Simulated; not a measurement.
# FeCo (Wairauite): structure and electronic properties, part 2 of 2

The task, for FeCo (Wairauite): relax cell and atoms, compute bands, density of states and charges and fit an equation of state.

DFT r2SCAN, scalar-relativistic, plane waves, PAW. The steps go on from the part before.

**4. Static run: bands, density of states and charges**

input.yaml

```yaml
crystal:
  lattice:
    - [2.8382791736, 0.0, 0.0]
    - [0.0, 2.8382791736, 0.0]
    - [0.0, 0.0, 2.8382791736]
  atoms:
    - { symbol: Fe, position: [0.5, 0.5, 0.5], spin: 3.41 }
    - { symbol: Co, position: [0.0, 0.0, 0.0], spin: 2.16 }
basis:
  ecutwfc: 500
kpoints:
  mp_grid: { grid: [14, 14, 14] }
  band_path:
    path:
      - [[0.0, 0.0, 0.0], [0.0, 0.5, 0.0], [0.5, 0.5, 0.0], [0.0, 0.0, 0.0], [0.5, 0.5, 0.5], [0.0, 0.5, 0.0]]
      - [[0.5, 0.5, 0.5], [0.5, 0.5, 0.0]]
    npoints: 14
hamiltonian:
  xc: r2scan
scf:
  occupations: { method: gaussian, width: 0.1 }
  n_extra_bands: 6
output:
  forces: true
  stress: true
  eigenvalues: true
  populations: true
  dos: { projected: true, de: 0.02, nscf_kmesh: { grid: [21, 21, 21] } }
  bader: true
  write_density: true
  write_potential: true
  elf: true
  volumetric_format: npy
magnetization:
  spin_polarized: true
checkpoint:
  read: start.run
  write: ck
  compress: false
  write_wavefunctions: false
  write_every: 100000
```

The run is started by

```console
$ dft run input.yaml --threads 1 --pin off --max-ram 2560MiB --backend cpu --events-out ev --progress --plain --runs-dir out
```

Output, cut to the lines that bear on the results:

```text
Warning: the band count 23 (scf.n_extra_bands) hosts the net moment |M| = 5.5700 μB (N_el = 33) but caps the reachable moment at 2·n_bands − N_el = 13.0000 μB, below the 24 bands that the automatic rule leaves for it — a moment growing past the seed, or the majority channel's smearing [...]
Warning: checkpoint.read: spin seed differs: saved 09bd67188cec…, current 489c5a13bbf7…; the loaded state replaces the seed-built initial guess (but the starting_ns of a DFT+U solve that opens without the state's occupation matrices), so the run may converge into the producing seed's [...]
Warning: RAYON_NUM_THREADS=1 ignored (pool sized by the plan → 1); use --threads N
scf.n_extra_bands = 6 over 17 filled bands (N_el = 33.0): the run solves 23 bands
[...]
Pseudopotentials: kind: paw
Pseudopotential: Fe, paw, valence charge 16, recommended cutoff 500 eV (meta_gga), Fe.paw
Pseudopotential: Co, paw, valence charge 17, recommended cutoff 500 eV (meta_gga), Co.paw
Functional definition: r2SCAN
[...]
Crystal: 2 atoms, lattice volume = 22.865 Å³
Basis set: ecut = 500 eV, 587 PW (Γ), exchange–correlation on 96×96×96 points (64 copies of the dense FFT grid, shifted against one another)
[...]
SCF converged after 2 iterations
Magnetization: 4.8219 μB (18.9109 up, 14.0891 down)
Absolute magnetization: 5.3512 μB (∫|ρ↑−ρ↓|, with the PAW one-centre terms)
Spin contamination: 0.1719 ħ² per cell (⟨S²⟩ above its minimum at these occupations)
Per-site moments (μB) at R_I (Å): [(3.095781326894374, 1.013934020290085), (1.961908333230384, 1.013934020290085)]
Free energy (F): -9617.888131 eV
[...]
E sigma→0 (E₀):  -9617.886491 eV
Entropy (-TS):   -0.003279 eV (-1.640 meV/atom)
Fermi energy:    18.631585 eV
[...]
--- Forces (eV/Å), atoms counted from 1 ---
  atom   1  Fe     0.00000000     0.00000000    -0.00000000
  atom   2  Co    -0.00000000    -0.00000000     0.00000000
[...]
--- Stress (GPa, compression-positive) ---
        0.029305      -0.000000       0.000000
       -0.000000       0.029305       0.000000
        0.000000       0.000000       0.029305
  P = ⅓ Tr σ = 0.0293 GPa (0.293 kbar)
--- Band table (eV; the first three rows and the last of 240) ---
[... band rows left out ...]
[...]
--- Löwdin populations: 2 sites ---
  site symbol       q [e]    m [muB]
     0     Fe     15.6779     3.1205
     1     Co     16.7739     1.9448
  spilling = 0.016614 (of n_electrons = 33.000000)
--- Bader charges: 2 sites ---
  site symbol  charge [e]  shift [e]    m [muB]
     0     Fe      0.2656     0.0013     3.0276
     1     Co     -0.2656     0.0013     1.7943
  estimated error of the sums over rays = 5.1e-4 e
```

It took 92 s on 1 thread of Arm Neoverse N1, shared host; peak memory 0.51 GiB.

start.run is the saved state of the run that this one goes on from.

Site by site:

```tsv
atom	moment in the atom's sphere (μB)	Löwdin electrons	Bader charge (e)	Bader volume (Å³)
Fe1	3.10	15.68	+0.27	10.9
Co2	1.96	16.77	-0.27	11.9
```

The Löwdin counts miss 0.55 of the 33 electrons, which the atomic orbitals do not span, so they are no charges.

From bands.tsv, the levels nearest the Fermi level at the path's corners, in eV from the Fermi level:

| point | band 12 dn | band 13 dn | band 14 dn | band 19 up | band 15 dn | band 16 dn | band 17 dn | band 18 dn |
| --- | --- | --- | --- | --- | --- | --- | --- | --- |
| Γ | -1.28 | -1.28 | -1.28 | -1.72 | 1.47 | 1.47 | 1.74 | 1.74 |
| X | -1.38 | -1.27 | -0.97 | -1.58 | -0.54 | -0.18 | -0.18 | 0.94 |
| M | -2.52 | -0.89 | -0.89 | -0.43 | 1.13 | 1.17 | 1.42 | 1.94 |
| Γ | -1.28 | -1.28 | -1.28 | -1.72 | 1.47 | 1.47 | 1.74 | 1.74 |
| R | -2.54 | -2.54 | -2.54 | 7.52 | 1.46 | 1.46 | 2.10 | 2.10 |
| X | -1.38 | -1.27 | -0.97 | -1.58 | -0.54 | -0.18 | -0.18 | 0.94 |
| R | -2.54 | -2.54 | -2.54 | 7.52 | 1.46 | 1.46 | 2.10 | 2.10 |
| M | -2.52 | -0.89 | -0.89 | -0.43 | 1.13 | 1.17 | 1.42 | 1.94 |

States per cell in windows of 1 eV, from dos.tsv and pdos.tsv (zero at the Fermi level):

| from | to | total | Fe 4s | Fe 3d | Co 4s | Co 3d |
| --- | --- | --- | --- | --- | --- | --- |
| -8 | -7 | 0.27 | 0.12 | 0.01 | 0.12 | 0.01 |
| -7 | -6 | 0.80 | 0.17 | 0.26 | 0.19 | 0.16 |
| -6 | -5 | 1.95 | 0.16 | 0.96 | 0.16 | 0.64 |
| -5 | -4 | 3.14 | 0.15 | 1.61 | 0.14 | 1.19 |
| -4 | -3 | 2.56 | 0.07 | 1.12 | 0.09 | 1.20 |
| -3 | -2 | 4.92 | 0.05 | 1.81 | 0.04 | 2.85 |
| -2 | -1 | 2.65 | 0.08 | 0.78 | 0.07 | 1.53 |
| -1 | 0 | 0.47 | 0.06 | 0.12 | 0.05 | 0.19 |
| 0 | 1 | 1.72 | 0.07 | 1.02 | 0.06 | 0.49 |
| 1 | 2 | 3.28 | 0.06 | 1.64 | 0.08 | 1.39 |
| 2 | 3 | 0.67 | 0.08 | 0.28 | 0.06 | 0.11 |
| 3 | 4 | 0.52 | 0.07 | 0.14 | 0.06 | 0.06 |
| 4 | 5 | 0.37 | 0.05 | 0.06 | 0.04 | 0.04 |
| 5 | 6 | 0.26 | 0.03 | 0.03 | 0.03 | 0.02 |

Below -8 eV lie 16 or so more states.

Density in a lattice plane of the grid's cell (edges 2.84 and 2.84 Å, at 0.000 of the third edge), which holds Co.

Ten even steps from '0' (0.25 e/Å³) to '9' (57.16 e/Å³):
```
764210000000000000001246
443100000000000000000134
211000000000000000000011
000000000000000000000000
000000000000000000000000
000000000000000000000000
000000000000000000000000
000000000000000000000000
000000000000000000000000
000000000000000000000000
000000000000000000000000
000000000000000000000000
000000000000000000000000
000000000000000000000000
000000000000000000000000
000000000000000000000000
211000000000000000000011
443100000000000000000134
764210000000000000001246
985310000000000000001358
```
Columns run along the first of these edges and rows up along the second, over one cell in 24 and 20 even steps from the bottom left corner. Atoms in the plane (fractional): Co at (0.00, 0.00).

ELF in the same plane.

Ten even steps from '0' (0.11) to '9' (0.99):
```
999752100012221000125799
987642100112321100124678
765431000123332100013456
332211001223332210011223
111100011233333211000111
000000112233333221100000
000011222333333322211000
011122233222222233222111
222233333222222233333222
222333333222222233333322
222233333222222233333222
011122233222222233222111
000011222333333322211000
000000112233333221100000
111100011233333211000111
332211001223332210011223
765431000123332100013456
987642100112321100124678
999752100012221000125799
999853100012221000135899
```
Columns run along the first of these edges and rows up along the second, over one cell in 24 and 20 even steps from the bottom left corner. Atoms in the plane (fractional): Co at (0.00, 0.00).

Both are smooth fields of the valence electrons: close to the nuclei they are not physical.

Spin density (up less down) in a lattice plane of the grid's cell (edges 2.84 and 2.84 Å, at 0.000 of the third edge), which holds Co.

Ten even steps from '0' (-0.04 e/Å³) to '9' (8.98 e/Å³):
```
764210000000000000001246
432100000000000000000123
211000000000000000000011
100000000000000000000000
000000000000000000000000
000000000000000000000000
000000000000000000000000
000000000000000000000000
000000000000000000000000
000000000000000000000000
000000000000000000000000
000000000000000000000000
000000000000000000000000
000000000000000000000000
000000000000000000000000
100000000000000000000000
211000000000000000000011
432100000000000000000123
764210000000000000001246
985310000000000000001358
```
Columns run along the first of these edges and rows up along the second, over one cell in 24 and 20 even steps from the bottom left corner. Atoms in the plane (fractional): Co at (0.00, 0.00).

**5. Volume × 0.97**

input.yaml

```yaml
crystal:
  lattice:
    - [2.8096077268, 0.0, 0.0]
    - [0.0, 2.8096077268, 0.0]
    - [0.0, 0.0, 2.8096077268]
  atoms:
    - { symbol: Fe, position: [0.5, 0.5, 0.5], spin: 3.41 }
    - { symbol: Co, position: [0.0, 0.0, 0.0], spin: 2.16 }
basis:
  ecutwfc: 500
kpoints:
  mp_grid: { grid: [14, 14, 14] }
hamiltonian:
  xc: r2scan
scf:
  occupations: { method: gaussian, width: 0.1 }
output:
  forces: true
  stress: true
  eigenvalues: true
  populations: true
magnetization:
  spin_polarized: true
```

The run is started by

```console
$ dft run input.yaml --threads 1 --pin off --max-ram 2560MiB --backend cpu --events-out ev --progress --plain --runs-dir out
```

Output, cut to the lines that bear on the results:

```text
Warning: RAYON_NUM_THREADS=1 ignored (pool sized by the plan → 1); use --threads N
[...]
Pseudopotentials: kind: paw
Pseudopotential: Fe, paw, valence charge 16, recommended cutoff 500 eV (meta_gga), Fe.paw
Pseudopotential: Co, paw, valence charge 17, recommended cutoff 500 eV (meta_gga), Co.paw
Functional definition: r2SCAN
[...]
Crystal: 2 atoms, lattice volume = 22.179 Å³
Basis set: ecut = 500 eV, 587 PW (Γ), exchange–correlation on 96×96×96 points (64 copies of the dense FFT grid, shifted against one another)
Bands: 24, of which v1, the nominal top of the filled ones, is band 17 counted from 1 (16 counted from 0)
Symmetry: 48 space group operations
Space group: Pm-3m (ITA 221), of the structure as read, at distance tolerance 2.8e-5 Å
Magnetic group: BNS 221.92 (UNI 1594), of the structure as read, at distance tolerance 2.8e-5 Å
k-points: 120 of 2744
[...]
Starting moments: Σ|m| = 5.57 μB on 2 of 2 sites
[...]
Absolute magnetization: 5.2938 μB (∫|ρ↑−ρ↓|, with the PAW one-centre terms)
Spin contamination: 0.1637 ħ² per cell (⟨S²⟩ above its minimum at these occupations)
Per-site moments (μB) at R_I (Å): [(3.059452218246048, 1.0036915622571128), (1.951484424901548, 1.0036915622571128)]
Free energy (F): -9617.874471 eV
[...]
E sigma→0 (E₀):  -9617.872939 eV
Entropy (-TS):   -0.003064 eV (-1.532 meV/atom)
Fermi energy:    19.320511 eV
[...]
--- Forces (eV/Å), atoms counted from 1 ---
  atom   1  Fe     0.00000000    -0.00000000     0.00000000
  atom   2  Co    -0.00000000     0.00000000     0.00000000
[...]
--- Stress (GPa, compression-positive) ---
        6.549988      -0.000000       0.000000
       -0.000000       6.549988       0.000000
        0.000000       0.000000       6.549988
  P = ⅓ Tr σ = 6.5500 GPa (65.500 kbar)
--- Band table (eV; the first three rows and the last of 240) ---
[... band rows left out ...]
[...]
--- Löwdin populations: 2 sites ---
  site symbol       q [e]    m [muB]
     0     Fe     15.6903     3.0878
     1     Co     16.7720     1.9336
  spilling = 0.016292 (of n_electrons = 33.000000)
```

Run time: 58 s. Hardware: 1 thread of Arm Neoverse N1, shared host; peak memory 0.52 GiB.

By site:

```tsv
atom	moment in the atom's sphere (μB)	Löwdin electrons
Fe1	3.06	15.69
Co2	1.95	16.77
```

The Löwdin counts miss 0.54 of the 33 electrons, which the atomic orbitals do not span, so they are no charges.

**6. Volume × 1.03**

input.yaml, as its differences from that of step 5:

```diff
@@ -2,5 +2,5 @@
   lattice:
-    - [2.8096077268, 0.0, 0.0]
-    - [0.0, 2.8096077268, 0.0]
-    - [0.0, 0.0, 2.8096077268]
+    - [2.8663827753, 0.0, 0.0]
+    - [0.0, 2.8663827753, 0.0]
+    - [0.0, 0.0, 2.8663827753]
   atoms:
```

The run is started by

```console
$ dft run input.yaml --threads 1 --pin off --max-ram 2560MiB --backend cpu --events-out ev --progress --plain --runs-dir out
```

Output, cut to the lines that bear on the results:

```text
Warning: RAYON_NUM_THREADS=1 ignored (pool sized by the plan → 1); use --threads N
[...]
Pseudopotentials: kind: paw
Pseudopotential: Fe, paw, valence charge 16, recommended cutoff 500 eV (meta_gga), Fe.paw
Pseudopotential: Co, paw, valence charge 17, recommended cutoff 500 eV (meta_gga), Co.paw
Functional definition: r2SCAN
[...]
Crystal: 2 atoms, lattice volume = 23.551 Å³
Basis set: ecut = 500 eV, 619 PW (Γ), exchange–correlation on 96×96×96 points (64 copies of the dense FFT grid, shifted against one another)
Bands: 24, of which v1, the nominal top of the filled ones, is band 17 counted from 1 (16 counted from 0)
Symmetry: 48 space group operations
Space group: Pm-3m (ITA 221), of the structure as read, at distance tolerance 2.9e-5 Å
Magnetic group: BNS 221.92 (UNI 1594), of the structure as read, at distance tolerance 2.9e-5 Å
k-points: 120 of 2744
[...]
Starting moments: Σ|m| = 5.57 μB on 2 of 2 sites
[...]
Absolute magnetization: 5.4071 μB (∫|ρ↑−ρ↓|, with the PAW one-centre terms)
Spin contamination: 0.1801 ħ² per cell (⟨S²⟩ above its minimum at these occupations)
Per-site moments (μB) at R_I (Å): [(3.130003948591722, 1.0239736239067263), (1.972244710789482, 1.0239736239067263)]
Free energy (F): -9617.876181 eV
[...]
E sigma→0 (E₀):  -9617.874664 eV
Entropy (-TS):   -0.003034 eV (-1.517 meV/atom)
Fermi energy:    17.978048 eV
[...]
--- Forces (eV/Å), atoms counted from 1 ---
  atom   1  Fe     0.00000000     0.00000000     0.00000000
  atom   2  Co    -0.00000000    -0.00000000    -0.00000000
[...]
--- Stress (GPa, compression-positive) ---
       -5.473296      -0.000000       0.000000
       -0.000000      -5.473296       0.000000
        0.000000       0.000000      -5.473296
  P = ⅓ Tr σ = -5.4733 GPa (-54.733 kbar)
--- Band table (eV; the first three rows and the last of 240) ---
[... band rows left out ...]
[...]
--- Löwdin populations: 2 sites ---
  site symbol       q [e]    m [muB]
     0     Fe     15.6665     3.1515
     1     Co     16.7752     1.9558
  spilling = 0.016919 (of n_electrons = 33.000000)
```

Wall time 60 s (1 thread of Arm Neoverse N1, shared host); peak memory 0.53 GiB.

Per atom:

```tsv
atom	moment in the atom's sphere (μB)	Löwdin electrons
Fe1	3.13	15.67
Co2	1.97	16.78
```

The Löwdin counts miss 0.56 of the 33 electrons, which the atomic orbitals do not span, so they are no charges.

**7. Point at V/V0 = 0.94**

input.yaml, as its differences from that of step 6:

```diff
@@ -2,5 +2,5 @@
   lattice:
-    - [2.8663827753, 0.0, 0.0]
-    - [0.0, 2.8663827753, 0.0]
-    - [0.0, 0.0, 2.8663827753]
+    - [2.7803388512, 0.0, 0.0]
+    - [0.0, 2.7803388512, 0.0]
+    - [0.0, 0.0, 2.7803388512]
   atoms:
```

The run is started by

```console
$ dft run input.yaml --threads 1 --pin off --max-ram 2560MiB --backend cpu --events-out ev --progress --plain --runs-dir out
```

Output, cut to the lines that bear on the results:

```text
Warning: RAYON_NUM_THREADS=1 ignored (pool sized by the plan → 1); use --threads N
[...]
Pseudopotentials: kind: paw
Pseudopotential: Fe, paw, valence charge 16, recommended cutoff 500 eV (meta_gga), Fe.paw
Pseudopotential: Co, paw, valence charge 17, recommended cutoff 500 eV (meta_gga), Co.paw
Functional definition: r2SCAN
[...]
Crystal: 2 atoms, lattice volume = 21.493 Å³
Basis set: ecut = 500 eV, 515 PW (Γ), exchange–correlation on 96×96×96 points (64 copies of the dense FFT grid, shifted against one another)
Bands: 24, of which v1, the nominal top of the filled ones, is band 17 counted from 1 (16 counted from 0)
Symmetry: 48 space group operations
Space group: Pm-3m (ITA 221), of the structure as read, at distance tolerance 2.8e-5 Å
Magnetic group: BNS 221.92 (UNI 1594), of the structure as read, at distance tolerance 2.8e-5 Å
k-points: 120 of 2744
[...]
Starting moments: Σ|m| = 5.57 μB on 2 of 2 sites
[...]
Absolute magnetization: 5.2310 μB (∫|ρ↑−ρ↓|, with the PAW one-centre terms)
Spin contamination: 0.1548 ħ² per cell (⟨S²⟩ above its minimum at these occupations)
Per-site moments (μB) at R_I (Å): [(3.019756352208416, 0.9932356814605674), (1.9395210079720089, 0.9932356814605674)]
Free energy (F): -9617.830343 eV
[...]
E sigma→0 (E₀):  -9617.828593 eV
Entropy (-TS):   -0.003499 eV (-1.750 meV/atom)
Fermi energy:    20.051473 eV
[...]
--- Forces (eV/Å), atoms counted from 1 ---
  atom   1  Fe     0.00000000    -0.00000000    -0.00000000
  atom   2  Co    -0.00000000     0.00000000    -0.00000000
[...]
--- Stress (GPa, compression-positive) ---
       14.251292       0.000000       0.000000
        0.000000      14.251292       0.000000
        0.000000       0.000000      14.251292
  P = ⅓ Tr σ = 14.2513 GPa (142.513 kbar)
--- Band table (eV; the first three rows and the last of 240) ---
[... band rows left out ...]
[...]
--- Löwdin populations: 2 sites ---
  site symbol       q [e]    m [muB]
     0     Fe     15.7031     3.0514
     1     Co     16.7700     1.9214
  spilling = 0.015969 (of n_electrons = 33.000000)
```

It took 57 s on 1 thread of Arm Neoverse N1, shared host; peak memory 0.52 GiB.

Site by site:

```tsv
atom	moment in the atom's sphere (μB)	Löwdin electrons
Fe1	3.02	15.70
Co2	1.94	16.77
```

The Löwdin counts miss 0.53 of the 33 electrons, which the atomic orbitals do not span, so they are no charges.

**8. The cell scaled to 1.06 of its volume**

input.yaml, as its differences from that of step 7:

```diff
@@ -2,5 +2,5 @@
   lattice:
-    - [2.7803388512, 0.0, 0.0]
-    - [0.0, 2.7803388512, 0.0]
-    - [0.0, 0.0, 2.7803388512]
+    - [2.8939458391, 0.0, 0.0]
+    - [0.0, 2.8939458391, 0.0]
+    - [0.0, 0.0, 2.8939458391]
   atoms:
```

The run is started by

```console
$ dft run input.yaml --threads 1 --pin off --max-ram 2560MiB --backend cpu --events-out ev --progress --plain --runs-dir out
```

Output, cut to the lines that bear on the results:

```text
Warning: RAYON_NUM_THREADS=1 ignored (pool sized by the plan → 1); use --threads N
[...]
Pseudopotentials: kind: paw
Pseudopotential: Fe, paw, valence charge 16, recommended cutoff 500 eV (meta_gga), Fe.paw
Pseudopotential: Co, paw, valence charge 17, recommended cutoff 500 eV (meta_gga), Co.paw
Functional definition: r2SCAN
[...]
Crystal: 2 atoms, lattice volume = 24.237 Å³
Basis set: ecut = 500 eV, 619 PW (Γ), exchange–correlation on 96×96×96 points (64 copies of the dense FFT grid, shifted against one another)
Bands: 24, of which v1, the nominal top of the filled ones, is band 17 counted from 1 (16 counted from 0)
Symmetry: 48 space group operations
Space group: Pm-3m (ITA 221), of the structure as read, at distance tolerance 2.9e-5 Å
Magnetic group: BNS 221.92 (UNI 1594), of the structure as read, at distance tolerance 2.9e-5 Å
k-points: 120 of 2744
[...]
Starting moments: Σ|m| = 5.57 μB on 2 of 2 sites
[...]
Absolute magnetization: 5.4574 μB (∫|ρ↑−ρ↓|, with the PAW one-centre terms)
Spin contamination: 0.1885 ħ² per cell (⟨S²⟩ above its minimum at these occupations)
Per-site moments (μB) at R_I (Å): [(3.1596655557407054, 1.0338201282077106), (1.9802375384128796, 1.0338201282077106)]
Free energy (F): -9617.842401 eV
[...]
E sigma→0 (E₀):  -9617.841082 eV
Entropy (-TS):   -0.002637 eV (-1.318 meV/atom)
Fermi energy:    17.363241 eV
[...]
--- Forces (eV/Å), atoms counted from 1 ---
  atom   1  Fe     0.00000000     0.00000000     0.00000000
  atom   2  Co    -0.00000000    -0.00000000    -0.00000000
[...]
--- Stress (GPa, compression-positive) ---
      -10.186049      -0.000000       0.000000
       -0.000000     -10.186049       0.000000
        0.000000       0.000000     -10.186049
  P = ⅓ Tr σ = -10.1860 GPa (-101.860 kbar)
--- Band table (eV; the first three rows and the last of 240) ---
[... band rows left out ...]
[...]
--- Löwdin populations: 2 sites ---
  site symbol       q [e]    m [muB]
     0     Fe     15.6566     3.1782
     1     Co     16.7757     1.9636
  spilling = 0.017203 (of n_electrons = 33.000000)
```

Wall time 62 s (1 thread of Arm Neoverse N1, shared host); peak memory 0.53 GiB.

Site by site:

```tsv
atom	moment in the atom's sphere (μB)	Löwdin electrons
Fe1	3.16	15.66
Co2	1.98	16.78
```

The Löwdin counts miss 0.57 of the 33 electrons, which the atomic orbitals do not span, so they are no charges.

**9. Fit of the equation of state**

```tsv
volume (Å³/atom)	energy above the lowest point (meV/atom)	pressure (GPa)	gap on the mesh (eV)	largest moment (μB)
10.746	28.9	14.25	0.00	3.02
11.089	6.8	6.55	0.00	3.06
11.432	0.0	0.03	0.00	3.10
11.775	5.9	-5.47	0.00	3.13
12.118	22.7	-10.19	0.00	3.16
```

**10. Outcome**

This closing draws on all 2 parts. Changes of volume or cell count from the first structure of part 1.

```
                                                               quantity                                                                      value
                                                           relaxed cell  a = 2.838 Å, b = 2.838 Å, c = 2.838 Å, α = 90.00°, β = 90.00°, γ = 90.00°
                                                   space group (0.01 Å)                                                            Pm-3m (No. 221)
                                                                 volume                                                              11.43 Å³/atom
formation energy (elements from runs with the same settings, not shown)                                                              -0.23 eV/atom
                                                           total moment                                                               4.82 μB/cell
                                                                    gap                                                               none (metal)
                                              states at the Fermi level                                                       0.60 per eV per cell
                                                          Bader charges                                                       Fe +0.27, Co -0.27 e
                                          equilibrium volume of the fit                                                              11.43 Å³/atom
                                                           bulk modulus                                                                    199 GPa
                                                its pressure derivative                                                                        4.8
```

What this shows: Relaxation lowered the volume by 2.0 %. The start is a reported cell, which holds thermal expansion that this zero-temperature run lacks. There is no gap at this level. Of the projected weight within 0.25 eV of the Fermi level, the largest part is Fe 3d (56 %) and Co 3d (24 %). Charge transfer between the atoms is small (Bader charges up to 0.3 e). The fit puts the minimum at 11.43 Å³/atom with B = 199 GPa and B' = 4.8. Other magnetic orders or occupations could lie lower; they were not searched in full.
